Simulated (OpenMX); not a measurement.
# InTe (Fm-3m) in OpenMX: notebook

One crystal, InTe, is run at these levels: PBE; tasks: single point.

Program: OpenMX 3.8.5. These are calculated values, not measurements. Logs are shortened: lines on timing, memory, paths and dates and some standing lists are left out, and cuts for length are marked.

### Step 1. Starting point

The structure is cubic, space group Fm-3m (No. 225). The conventional cell has a = 6.160 Å, b = 6.160 Å, c = 6.160 Å, α = 90.00°, β = 90.00°, γ = 90.00°. Te (site symmetry m-3m) has 6 In at 3.08 Å as nearest neighbours. In (site symmetry m-3m) has 6 Te at 3.08 Å as nearest neighbours.

### Step 2. Single point, PBE

Input file InTe.dat:

```
System.CurrrentDirectory             ./
System.Name                          InTe
DATA.PATH                            ./DFT_DATA13
level.of.stdout                      1
level.of.fileout                     0
Species.Number                       2
<Definition.of.Atomic.Species
  Te  Te7.0-s3p2d2f1         Te_PBE13
  In  In7.0-s3p2d2           In_PBE13
Definition.of.Atomic.Species>

Atoms.Number                         2
Atoms.SpeciesAndCoordinates.Unit     FRAC
<Atoms.SpeciesAndCoordinates
    1  Te    0.5000000000    0.5000000000    0.5000000000   8.000  8.000
    2  In    0.0000000000    0.0000000000    0.0000000000   6.500  6.500
Atoms.SpeciesAndCoordinates>

Atoms.UnitVectors.Unit               Ang
<Atoms.UnitVectors
     0.0000000000    3.0800000000    3.0800000000
     3.0800000000    0.0000000000    3.0800000000
     3.0800000000    3.0800000000    0.0000000000
Atoms.UnitVectors>

scf.XcType                           GGA-PBE
scf.SpinPolarization                 off
scf.ElectronicTemperature            580.226
scf.energycutoff                     700.0
scf.maxIter                          100
scf.EigenvalueSolver                 band
scf.Kgrid                            7 7 7
scf.Mixing.Type                      rmm-diisk
scf.Init.Mixing.Weight               0.05
scf.Min.Mixing.Weight                0.001
scf.Max.Mixing.Weight                0.3
scf.Mixing.History                   25
scf.Mixing.StartPulay                8
scf.criterion                        1.0e-8
scf.stress.tensor                    on
MD.Type                              nomd
```

Potentials or basis: OpenMX 2013 PBE set, Te7.0-s3p2d2f1, In7.0-s3p2d2, grid cutoff 700 Ry.

Launch:

```
$ openmx InTe.dat -nt 1 > InTe.std
```

InTe.out:

```text
Required cutoff energy (Ryd) for 3D-grids = 700.0000
      Used cutoff energy (Ryd) for 3D-grids = 685.2325, 685.2325, 685.2325
  Num. of grids of a-, b-, and c-axes = 56, 56, 56

  Num.Grid1.    56
  Num.Grid2.    56
  Num.Grid3.    56

  Cell_Volume =    394.347100982819 (Bohr^3)
  GridVol     =      0.002245507818 (Bohr^3)
  Cell vectors (bohr) of the grid cell (gtv)
    gtv_a =  0.000000000000,  0.103934929372,  0.103934929372
    gtv_b =  0.103934929372,  0.000000000000,  0.103934929372
    gtv_c =  0.103934929372,  0.103934929372,  0.000000000000
    |gtv_a| =  0.146986186722
    |gtv_b| =  0.146986186722
    |gtv_c| =  0.146986186722

***********************************************************

***********************************************************
                  SCF history at MD= 1
***********************************************************

   SCF=   1  NormRD=  1.000000000000  Uele= -24.458029771423
   SCF=   2  NormRD=  0.481196112082  Uele= -24.477237649643
   SCF=   3  NormRD=  0.431973709719  Uele= -24.499595846777
   SCF=   4  NormRD=  0.244136027308  Uele= -24.594668315728
   SCF=   5  NormRD=  0.156951144831  Uele= -24.654813233831
   SCF=   6  NormRD=  0.107059191773  Uele= -24.692995720215
   SCF=   7  NormRD=  0.074429332494  Uele= -24.717281429585
   SCF=   8  NormRD=  0.051995850561  Uele= -24.732774750328
   SCF=   9  NormRD=  0.003625292513  Uele= -24.762005757501
   SCF=  10  NormRD=  0.001387166594  Uele= -24.760973452218
   SCF=  11  NormRD=  0.000164565227  Uele= -24.761082496801
   SCF=  12  NormRD=  0.000017115702  Uele= -24.760981712204
   SCF=  13  NormRD=  0.000000397530  Uele= -24.760982559122
   SCF=  14  NormRD=  0.000000052219  Uele= -24.760982227414
   SCF=  15  NormRD=  0.000000006893  Uele= -24.760982234021

***********************************************************
        Total energy (Hartree) at MD = 1
***********************************************************

  Uele.        -24.760982234021

  Ukin.        108.169563090005
  UH0.       -1313.595679616878
  UH1.           0.003354396943
  Una.         -84.715978887740
  Unl.         -23.218602930160
  Uxc0.        -12.678784066951
  Uxc1.        -12.678784066951
  Ucore.      1182.371551790902
  Uhub.          0.000000000000
  Ucs.           0.000000000000
  Uzs.           0.000000000000
[... 137 lines left out ...]
  s           1   -0.004484240 -0.004484240  -0.008968481   0.000000000
   sum over m     -0.004484240 -0.004484240  -0.008968481   0.000000000
  s           2   -0.004748353 -0.004748353  -0.009496705   0.000000000
   sum over m     -0.004748353 -0.004748353  -0.009496705   0.000000000
   sum over m+mul  0.940136438  0.940136438   1.880272876   0.000000000
  px          0    0.699662032  0.699662032   1.399324063   0.000000000
  py          0    0.699662082  0.699662082   1.399324163   0.000000000
  pz          0    0.699662148  0.699662148   1.399324296   0.000000000
   sum over m      2.098986261  2.098986261   4.197972522   0.000000000
  px          1   -0.002915031 -0.002915031  -0.005830062   0.000000000
  py          1   -0.002915036 -0.002915036  -0.005830072   0.000000000
  pz          1   -0.002915047 -0.002915047  -0.005830094   0.000000000
   sum over m     -0.008745114 -0.008745114  -0.017490227   0.000000000
   sum over m+mul  2.090241147  2.090241147   4.180482295   0.000000000
  d3z^2-r^2   0    1.000009489  1.000009489   2.000018979   0.000000000
  dx^2-y^2    0    1.000009492  1.000009492   2.000018985   0.000000000
  dxy         0    0.999988395  0.999988395   1.999976790   0.000000000
  dxz         0    0.999988395  0.999988395   1.999976790   0.000000000
  dyz         0    0.999988395  0.999988395   1.999976790   0.000000000
   sum over m      4.999984167  4.999984167   9.999968333   0.000000000
  d3z^2-r^2   1    0.046130651  0.046130651   0.092261302   0.000000000
  dx^2-y^2    1    0.046130531  0.046130531   0.092261062   0.000000000
  dxy         1    0.015535995  0.015535995   0.031071991   0.000000000
  dxz         1    0.015535870  0.015535870   0.031071740   0.000000000
  dyz         1    0.015536023  0.015536023   0.031072047   0.000000000
   sum over m      0.138869070  0.138869070   0.277738141   0.000000000
   sum over m+mul  5.138853237  5.138853237  10.277706474   0.000000000
  f5z^2-3r^2  0    0.003821133  0.003821133   0.007642266   0.000000000
  f5xz^2-xr^2 0    0.000135577  0.000135577   0.000271155   0.000000000
  f5yz^2-yr^2 0    0.000135568  0.000135568   0.000271136   0.000000000
  fzx^2-zy^2  0   -0.002075785 -0.002075785  -0.004151571   0.000000000
  fxyz        0    0.001318651  0.001318651   0.002637302   0.000000000
  fx^3-3*xy^2 0    0.001609779  0.001609779   0.003219558   0.000000000
  f3yx^2-y^3  0    0.001609788  0.001609788   0.003219576   0.000000000
   sum over m      0.006554711  0.006554711   0.013109423   0.000000000
   sum over m+mul  0.006554711  0.006554711   0.013109423   0.000000000

    2   In          Up spin      Down spin     Sum           Diff
            multiple
  s           0    0.744908472  0.744908472   1.489816945   0.000000000
   sum over m      0.744908472  0.744908472   1.489816945   0.000000000
  s           1    0.002245201  0.002245201   0.004490403   0.000000000
   sum over m      0.002245201  0.002245201   0.004490403   0.000000000
  s           2    0.001744995  0.001744995   0.003489989   0.000000000
   sum over m      0.001744995  0.001744995   0.003489989   0.000000000
   sum over m+mul  0.748898669  0.748898669   1.497797337   0.000000000
  px          0    0.175958968  0.175958968   0.351917936   0.000000000
  py          0    0.175958841  0.175958841   0.351917681   0.000000000
  pz          0    0.175958813  0.175958813   0.351917626   0.000000000
   sum over m      0.527876622  0.527876622   1.055753243   0.000000000
  px          1   -0.015539961 -0.015539961  -0.031079922   0.000000000
  py          1   -0.015539920 -0.015539920  -0.031079839   0.000000000
  pz          1   -0.015539905 -0.015539905  -0.031079811   0.000000000
   sum over m     -0.046619786 -0.046619786  -0.093239572   0.000000000
   sum over m+mul  0.481256836  0.481256836   0.962513671   0.000000000
  d3z^2-r^2   0    0.996811759  0.996811759   1.993623517   0.000000000
  dx^2-y^2    0    0.996811751  0.996811751   1.993623502   0.000000000
  dxy         0    0.998090018  0.998090018   1.996180035   0.000000000
  dxz         0    0.998090013  0.998090013   1.996180025   0.000000000
  dyz         0    0.998090008  0.998090008   1.996180016   0.000000000
   sum over m      4.987893548  4.987893548   9.975787096   0.000000000
  d3z^2-r^2   1    0.033355401  0.033355401   0.066710803   0.000000000
  dx^2-y^2    1    0.033355570  0.033355570   0.066711140   0.000000000
  dxy         1    0.013151472  0.013151472   0.026302944   0.000000000
  dxz         1    0.013151480  0.013151480   0.026302960   0.000000000
  dyz         1    0.013151490  0.013151490   0.026302981   0.000000000
   sum over m      0.106165414  0.106165414   0.212330828   0.000000000
   sum over m+mul  5.094058962  5.094058962  10.188117923   0.000000000

***********************************************************
       xyz-coordinates (Ang) and forces (Hartree/Bohr)
***********************************************************

<coordinates.forces
  2
    1    Te     3.08000   3.08000   3.08000  -0.000000000045  0.000000000000  0.000000000000
    2    In     0.00000   0.00000   0.00000   0.000000000045 -0.000000000000 -0.000000000000
coordinates.forces>

***********************************************************
       Fractional coordinates of the final structure
***********************************************************

     1     Te     0.50000000000000   0.50000000000000   0.50000000000000
     2     In     0.00000000000000   0.00000000000000   0.00000000000000
```

InTe.std:

```text
*******************************************************
 Welcome to OpenMX   Ver. 3.8.5
 Copyright (C), 2002-2014, T. Ozaki
 OpenMX comes with ABSOLUTELY NO WARRANTY.
 This is free software, and you are welcome to
 redistribute it under the constitution of the GNU-GPL.
*******************************************************
[... 216 lines left out ...]
  Uzs   =       0.000000000000
  Uzo   =       0.000000000000
  Uef   =       0.000000000000
  UvdW  =       0.000000000000
  Utot  =    -156.343360290830

*******************************************************
             MD or geometry opt. at MD = 1
*******************************************************

outputting data on grids to files...

The calculation was normally finished.
```

It took 76 s on 1 thread of Arm Neoverse V2, shared host; peak memory 1.4 GiB.

What came out:

```yaml
Free_energy: -4254.3318 eV
Pressure: 4.4 GPa
Band_gap_on_the_k_mesh: none (metal or under the smearing width)
Mulliken_charges: Te -0.35; In +0.35 e
```

Caveat: Mulliken charges move with the basis; the basis of atomic orbitals isn't converged, which shifts pressures, moduli and gaps.

### Step 3. Single point, PBE (atom 1 moved by [0.0, 0.0354, 0.0354] A)

InTe.dat, as its differences from that of step 2:

```diff
@@ -4,3 +4,3 @@
 level.of.stdout                      1
-level.of.fileout                     0
+level.of.fileout                     1
 Species.Number                       2
@@ -14,3 +14,3 @@
 <Atoms.SpeciesAndCoordinates
-    1  Te    0.5000000000    0.5000000000    0.5000000000   8.000  8.000
+    1  Te    0.5114790062    0.5000000000    0.5000000000   8.000  8.000
     2  In    0.0000000000    0.0000000000    0.0000000000   6.500  6.500
@@ -39,3 +39,3 @@
 scf.criterion                        1.0e-8
-scf.stress.tensor                    on
 MD.Type                              nomd
+scf.fixed.grid                       0.000000000000 0.000000000000 0.000000000000
```

Potentials or basis: OpenMX 2013 PBE set, Te7.0-s3p2d2f1, In7.0-s3p2d2, grid cutoff 700 Ry.

Launch:

```
$ openmx InTe.dat -nt 1 > InTe.std
```

InTe.out:

```text
Required cutoff energy (Ryd) for 3D-grids = 700.0000
      Used cutoff energy (Ryd) for 3D-grids = 685.2325, 685.2325, 685.2325
  Num. of grids of a-, b-, and c-axes = 56, 56, 56

  Num.Grid1.    56
  Num.Grid2.    56
  Num.Grid3.    56

  Cell_Volume =    394.347100982819 (Bohr^3)
  GridVol     =      0.002245507818 (Bohr^3)
  Cell vectors (bohr) of the grid cell (gtv)
    gtv_a =  0.000000000000,  0.103934929372,  0.103934929372
    gtv_b =  0.103934929372,  0.000000000000,  0.103934929372
    gtv_c =  0.103934929372,  0.103934929372,  0.000000000000
    |gtv_a| =  0.146986186722
    |gtv_b| =  0.146986186722
    |gtv_c| =  0.146986186722

***********************************************************

***********************************************************
                  SCF history at MD= 1
***********************************************************

   SCF=   1  NormRD=  1.000000000000  Uele= -24.458822108508
   SCF=   2  NormRD=  0.481497845431  Uele= -24.478051181179
   SCF=   3  NormRD=  0.432254680196  Uele= -24.500438261771
   SCF=   4  NormRD=  0.244411313616  Uele= -24.595583138501
[... 203 lines left out ...]

    2   In          Up spin      Down spin     Sum           Diff
            multiple
  s           0    0.744705959  0.744705959   1.489411919   0.000000000
   sum over m      0.744705959  0.744705959   1.489411919   0.000000000
  s           1    0.002246784  0.002246784   0.004493568   0.000000000
   sum over m      0.002246784  0.002246784   0.004493568   0.000000000
  s           2    0.001751640  0.001751640   0.003503280   0.000000000
   sum over m      0.001751640  0.001751640   0.003503280   0.000000000
   sum over m+mul  0.748704383  0.748704383   1.497408766   0.000000000
  px          0    0.175955566  0.175955566   0.351911133   0.000000000
  py          0    0.176176230  0.176176230   0.352352460   0.000000000
  pz          0    0.176176212  0.176176212   0.352352424   0.000000000
   sum over m      0.528308008  0.528308008   1.056616017   0.000000000
  px          1   -0.015558752 -0.015558752  -0.031117504   0.000000000
  py          1   -0.015529195 -0.015529195  -0.031058390   0.000000000
  pz          1   -0.015529184 -0.015529184  -0.031058367   0.000000000
   sum over m     -0.046617131 -0.046617131  -0.093234261   0.000000000
   sum over m+mul  0.481690878  0.481690878   0.963381755   0.000000000
  d3z^2-r^2   0    0.996812424  0.996812424   1.993624848   0.000000000
  dx^2-y^2    0    0.996812790  0.996812790   1.993625581   0.000000000
  dxy         0    0.998085055  0.998085055   1.996170111   0.000000000
  dxz         0    0.998085052  0.998085052   1.996170103   0.000000000
  dyz         0    0.998078340  0.998078340   1.996156680   0.000000000
   sum over m      4.987873661  4.987873661   9.975747323   0.000000000
  d3z^2-r^2   1    0.033382119  0.033382119   0.066764238   0.000000000
  dx^2-y^2    1    0.033366631  0.033366631   0.066733262   0.000000000
  dxy         1    0.013168673  0.013168673   0.026337346   0.000000000
  dxz         1    0.013168682  0.013168682   0.026337364   0.000000000
  dyz         1    0.013188092  0.013188092   0.026376185   0.000000000
   sum over m      0.106274198  0.106274198   0.212548395   0.000000000
   sum over m+mul  5.094147859  5.094147859  10.188295718   0.000000000

***********************************************************
       xyz-coordinates (Ang) and forces (Hartree/Bohr)
***********************************************************

<coordinates.forces
  2
    1    Te     3.08000   3.11536   3.11536   0.000009696860 -0.001662737903 -0.001662739568
    2    In     0.00000   0.00000   0.00000  -0.000009771303  0.001743347108  0.001743352551
coordinates.forces>

***********************************************************
       Fractional coordinates of the final structure
***********************************************************

     1     Te     0.51147900620000   0.50000000000000   0.50000000000000
     2     In     0.00000000000000   0.00000000000000   0.00000000000000
```

Run time: 72 s. Hardware: 1 thread of Arm Neoverse V2, shared host; peak memory 1.4 GiB.

What came out:

| Quantity | Value |
| --- | --- |
| Free energy | -4254.3286 eV |
| Largest force | 0.127 eV/Å |
| Band gap on the k mesh | none (metal or under the smearing width) |
| Mulliken charges | Te -0.35; In +0.35 e |

Forces on the atoms (eV/Å):
```
Te   0.000 -0.086 -0.086
In  -0.001  0.090  0.090
```

Caveat: Mulliken charges move with the basis; the basis of atomic orbitals isn't converged, which shifts pressures, moduli and gaps. Spin-orbit coupling is left out, which matters for the levels of Te.

### Step 4. Single point, PBE (atom 1 moved by [0.0, -0.0354, -0.0354] A)

InTe.dat, as its differences from that of step 3:

```diff
@@ -14,3 +14,3 @@
 <Atoms.SpeciesAndCoordinates
-    1  Te    0.5114790062    0.5000000000    0.5000000000   8.000  8.000
+    1  Te    0.4885209938    0.5000000000    0.5000000000   8.000  8.000
     2  In    0.0000000000    0.0000000000    0.0000000000   6.500  6.500
```

Launch:

```
$ openmx InTe.dat -nt 1 > InTe.std
```

Run time: 72 s. Hardware: 1 thread of Arm Neoverse V2, shared host; peak memory 1.4 GiB.

The run converged. Its results:

```yaml
Free_energy: -4254.3286 eV
Largest_force: 0.127 eV/Å
Band_gap_on_the_k_mesh: none (metal or under the smearing width)
Mulliken_charges: Te -0.35; In +0.35 e
```

Forces in eV/Å, atoms in the order of the input:
```
Te   0.000  0.086  0.086
In   0.001 -0.090 -0.090
```

Levels at points of the mesh, in eV from the Fermi level:
```csv
k point,band 13,band 14,band 15,band 16,band 17,band 18
"(0.00, 0.00, 0.00)",-1.65,-1.65,-1.64,5.34,5.35,5.42
```

Caveat: Mulliken charges move with the basis; the basis of atomic orbitals isn't converged, which shifts pressures, moduli and gaps. Spin-orbit coupling is left out, which matters for the levels of Te.

(Part 1 of 2 ends here.)
